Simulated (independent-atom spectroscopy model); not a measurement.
Calculated for a thin film: kinematic factor at the mean atomic weight, Rutherford cross section in the laboratory frame with L'Ecuyer screening, area = atoms × cross section. Energy loss, isotope splitting and nuclear resonances are left out, resolution is ideal, and atoms about as light as the ion give no peak. Conditions: 2.3 MeV ⁴He ions, scattering angle 165°.

Q: Every element of the compound shows at least one peak. Which elements are present, and in what ratio?

```
energy (keV)  relative intensity
         842                74.3
        1152               100.0
        1308                82.6
```

In this model the signal per atom, relative to the largest, is 0.300 for the peak at 842, 0.605 for the peak at 1152, 1.00 for the peak at 1308.

A: Na₂SiO₃. Assignments: 842 O, 1152 Na, 1308 Si. Intensity over signal per atom gives O 74.3/0.300 ≈ 250, Na 100.0/0.605 ≈ 170, Si 82.6/1.00 ≈ 83, in the ratio 3 : 2 : 1.
